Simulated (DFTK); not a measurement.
# BaO (Fm-3m) in DFTK: equation of state

How stiff is BaO in PBE, and what volume does it want? The cell is scaled to several volumes.

Everything below comes from runs of DFTK 0.8.2. Logs are shortened: lines on timing, memory, paths and dates and some standing lists are left out, and cuts for length are marked.

## 1. Starting point

Symmetry: Fm-3m, No. 225, cubic system. Conventional cell: a = 5.500 Å, b = 5.500 Å, c = 5.500 Å, α = 90.00°, β = 90.00°, γ = 90.00°. Ba (site symmetry m-3m) is surrounded by 6 O at 2.75 Å. O (site symmetry m-3m) is surrounded by 6 Ba at 2.75 Å.

## 2. Equation of state, PBE

Input file run.jl:

```julia
using DFTK
using PseudoPotentialData
using Unitful, UnitfulAtomic
using LinearAlgebra, Printf
include("save.jl")
disable_threading()

# lattice vectors are the columns
lattice = austrip(1u"Å") * [           0.0           2.75           2.75;
                     2.75            0.0           2.75;
                     2.75           2.75            0.0]
symbols   = [:Ba, :O]
positions = [[0.0, 0.0, 0.0],
             [0.5, 0.5, 0.5]]
pseudopotentials = PseudoFamily("dojo.nc.sr.pbe.v0_4_1.standard.upf")
elements = Dict(s => ElementPsp(s, pseudopotentials) for s in unique(symbols))
atoms    = [elements[s] for s in symbols]

build_model(lattice, positions; symmetries=true) =
    model_DFT(lattice, atoms, positions;
              functionals=PBE(),
              temperature=austrip(0.05u"eV"),
              smearing=Smearing.FermiDirac(),
              symmetries)
Ecut  = 42.0  # hartree
kgrid = [8, 8, 8]
tol   = 1e-6
to_GPa = ustrip(uconvert(u"GPa", 1u"hartree/bohr^3"))

results["points"] = []
for scale in [0.94, 0.96, 0.98, 1.0, 1.02, 1.04, 1.06]
    println("\n=== scale = ", scale)
    model = build_model(cbrt(scale) * lattice, positions)
    basis = PlaneWaveBasis(model; Ecut, kgrid)
    t0 = time()
    scfres = self_consistent_field(basis;
                                   tol,
                                   nbandsalg=AdaptiveBands(model; n_bands_converge=13))
    seconds = time() - t0
    @printf "SCF: %d iterations, %.1f s\n" scfres.n_iter seconds
    forces = compute_forces_cart(scfres)
    stress = compute_stresses_cart(scfres)
    @printf "V = %.5f Å^3  F = %.8f Ha  max force = %.5f eV/Å  p = %.4f GPa\n" ustrip(auconvert(u"Å^3", model.unit_cell_volume)) scfres.energies.total ustrip(auconvert(u"eV/Å", maximum(norm, forces))) (-tr(stress) / 3 * to_GPa)
    push!(results["points"], save_scf!(scfres; forces, stress, d=Dict{String,Any}("seconds" => seconds, "n_matvec" => get(scfres, :n_matvec, 0))))
end

# third-order Birch-Murnaghan fit in x = V^(-2/3)
V = [0.94, 0.96, 0.98, 1.0, 1.02, 1.04, 1.06] * abs(det(lattice))
E = [p["total"] for p in results["points"]]
x = V .^ (-2 / 3)
c = [x .^ 0 x x .^ 2 x .^ 3] \ E
Δ = c[3]^2 - 3c[2] * c[4]
if Δ > 0
    x0 = (-c[3] + sqrt(Δ)) / 3c[4]
    B0 = 4 / 9 * x0^(7 / 2) * (2c[3] + 6c[4] * x0)
    @printf "V0 = %.4f Å^3  B0 = %.2f GPa\n" ustrip(auconvert(u"Å^3", x0^(-3 / 2))) B0 * to_GPa
end
```

Potentials or basis: dojo.nc.sr.pbe.v0_4_1.standard.upf (PBE).

Launch:

```sh
julia --threads=1 run.jl  # save.jl only writes the numbers to a file and isn't shown; printed stress counts tension as positive; times include loading and compiling
```

The program printed:

```text
=== scale = 0.94
n     Energy            log10(ΔE)   log10(Δρ)   Diag   Δtime
---   ---------------   ---------   ---------   ----   ------
  1   -44.61840037611                   -0.66    4.6    5.68s
  2   -44.72492280124       -0.97       -1.43    2.0    3.90s
  3   -44.72546326539       -3.27       -1.59    2.2    3.55s
  4   -44.72559539462       -3.88       -1.93    1.0    3.34s
  5   -44.72562233053       -4.57       -2.35    1.7    3.34s
  6   -44.72562550542       -5.50       -3.13    1.7    3.16s
  7   -44.72562580972       -6.52       -3.66    2.1    3.44s
  8   -44.72562582981       -7.70       -4.25    1.9    3.18s
  9   -44.72562583218       -8.63       -5.17    2.5    3.52s
 10   -44.72562583226      -10.07       -5.54    2.9    4.16s
[... 61 further cycles ...]
  2   -44.72945931668       -0.96       -1.38    2.1    3.43s
  3   -44.73004550936       -3.23       -1.54    2.1    3.56s
  4   -44.73024457408       -3.70       -1.90    1.1    2.94s
  5   -44.73027095570       -4.58       -2.29    1.7    3.18s
  6   -44.73027511950       -5.38       -3.03    1.8    3.25s
  7   -44.73027543348       -6.50       -3.67    1.9    3.30s
  8   -44.73027545538       -7.66       -4.09    2.2    3.19s
  9   -44.73027546010       -8.33       -5.04    2.3    3.44s
 10   -44.73027546022       -9.91       -5.48    2.9    4.12s
 11   -44.73027546023      -11.60       -6.08    1.9    3.05s
SCF: 11 iterations, 40.1 s
V = 44.08937 Å^3  F = -44.73027546 Ha  max force = 0.00000 eV/Å  p = -0.6201 GPa
V0 = 43.6942 Å^3  B0 = 68.56 GPa
```

Wall time 9.8 min (1 thread of Intel Xeon 6975P-C (Granite Rapids), shared host); peak memory 1.8 GiB.

What came out:

```yaml
Equilibrium_volume: "21.85 Å³/atom (rough: see the caveat)"
Bulk_modulus: 69 GPa (rough)
```

Energy against volume, from the lowest point:
```tsv
volume (Å³/atom)	energy (meV/atom)
19.549	63.26
19.965	40.67
20.381	23.59
20.797	11.47
21.213	3.79
21.629	0.10
22.045	0.00
```

Caveat: this release of the barium file is off; the files of the heavy main-group elements may lack f projectors, which makes oxides come out too large; the fit is rough or its minimum lies at the end of the range. The run has no spin-orbit coupling, so splittings on Ba are missing.

## 3. Single point, PBE, 19.55 Å³/atom (volume scaled by 0.94)

run.jl is that of step 2.

Potentials or basis: dojo.nc.sr.pbe.v0_4_1.standard.upf (PBE).

Launch:

```sh
julia --threads=1 run.jl  # one pass of the loop, scale = 0.94; save.jl only writes the numbers to a file and isn't shown; printed stress counts tension as positive; times include loading and compiling
```

It took 42 s on 1 thread of Intel Xeon 6975P-C (Granite Rapids), shared host.

It converged, with:

| Property | Result |
| --- | --- |
| Free energy | -1217.0463 eV |
| Pressure | 9.8 GPa |
| Band gap on the k mesh | 1.69 eV, direct |

Caveat: this release of the barium file is off; the files of the heavy main-group elements may lack f projectors, which makes oxides come out too large; spin-orbit coupling is left out, which moves the levels of the heavy elements.

## 4. Single point, PBE, 19.97 Å³/atom (volume scaled by 0.96)

run.jl is that of step 3.

Launch:

```sh
julia --threads=1 run.jl  # one pass of the loop, scale = 0.96; save.jl only writes the numbers to a file and isn't shown; printed stress counts tension as positive; times include loading and compiling
```

It took 42 s on 1 thread of Intel Xeon 6975P-C (Granite Rapids), shared host.

Results (log left out):

* Free energy: -1217.0915 eV
* Pressure: 7.6 GPa
* Band gap on the k mesh: 1.78 eV, direct

Caveat: this release of the barium file is off; the files of the heavy main-group elements may lack f projectors, which makes oxides come out too large; spin-orbit coupling is left out, which moves the levels of the heavy elements.

## 5. Single point, PBE, 20.38 Å³/atom (volume scaled by 0.98)

run.jl is that of step 4.

Launch:

```sh
julia --threads=1 run.jl  # one pass of the loop, scale = 0.98; save.jl only writes the numbers to a file and isn't shown; printed stress counts tension as positive; times include loading and compiling
```

Wall time 42 s (1 thread of Intel Xeon 6975P-C (Granite Rapids), shared host).

It converged, with:

```
Free energy            : -1217.1256 eV
Pressure               : 5.6 GPa
Band gap on the k mesh : 1.86 eV, direct
```

Caveat: this release of the barium file is off; the files of the heavy main-group elements may lack f projectors, which makes oxides come out too large; spin-orbit coupling is left out, which moves the levels of the heavy elements.

## 6. Single point, PBE, 20.80 Å³/atom

run.jl is that of step 5.

Potentials or basis: dojo.nc.sr.pbe.v0_4_1.standard.upf (PBE).

Launch:

```sh
julia --threads=1 run.jl  # one pass of the loop, scale = 1.0; save.jl only writes the numbers to a file and isn't shown; printed stress counts tension as positive; times include loading and compiling
```

Run time: 44 s. Hardware: 1 thread of Intel Xeon 6975P-C (Granite Rapids), shared host.

What came out:

```yaml
Free_energy: -1217.1499 eV
Pressure: 3.8 GPa
Band_gap_on_the_k_mesh: 1.94 eV, direct
```

Caveat: this release of the barium file is off; the files of the heavy main-group elements may lack f projectors, which makes oxides come out too large; spin-orbit coupling is left out, which moves the levels of the heavy elements.

## 7. Single point, PBE, 21.21 Å³/atom (volume scaled by 1.02)

run.jl is that of step 6.

Launch:

```sh
julia --threads=1 run.jl  # one pass of the loop, scale = 1.02; save.jl only writes the numbers to a file and isn't shown; printed stress counts tension as positive; times include loading and compiling
```

Run time: 44 s. Hardware: 1 thread of Intel Xeon 6975P-C (Granite Rapids), shared host.

The run converged. Its results:

```
Free energy            : -1217.1652 eV
Pressure               : 2.1 GPa
Band gap on the k mesh : 2.01 eV, direct
```

Caveat: this release of the barium file is off; the files of the heavy main-group elements may lack f projectors, which makes oxides come out too large; spin-orbit coupling is left out, which moves the levels of the heavy elements.

## 8. Single point, PBE, 21.63 Å³/atom (volume scaled by 1.04)

run.jl is that of step 7.

Launch:

```sh
julia --threads=1 run.jl  # one pass of the loop, scale = 1.04; save.jl only writes the numbers to a file and isn't shown; printed stress counts tension as positive; times include loading and compiling
```

It took 39 s on 1 thread of Intel Xeon 6975P-C (Granite Rapids), shared host.

Results (log left out):

```yaml
Free_energy: -1217.1726 eV
Pressure: 0.7 GPa
Band_gap_on_the_k_mesh: 2.07 eV, direct
```

Caveat: this release of the barium file is off; the files of the heavy main-group elements may lack f projectors, which makes oxides come out too large; spin-orbit coupling is left out, which moves the levels of the heavy elements.

## 9. Single point, PBE, 22.04 Å³/atom (volume scaled by 1.06)

run.jl is that of step 8.

Potentials or basis: dojo.nc.sr.pbe.v0_4_1.standard.upf (PBE).

Launch:

```sh
julia --threads=1 run.jl  # one pass of the loop, scale = 1.06; save.jl only writes the numbers to a file and isn't shown; printed stress counts tension as positive; times include loading and compiling
```

It took 40 s on 1 thread of Intel Xeon 6975P-C (Granite Rapids), shared host.

The run converged. Its results:

```
Free energy            : -1217.1728 eV
Pressure               : -0.6 GPa
Band gap on the k mesh : 2.13 eV, direct
```

Caveat: this release of the barium file is off; the files of the heavy main-group elements may lack f projectors, which makes oxides come out too large; spin-orbit coupling is left out, which moves the levels of the heavy elements.
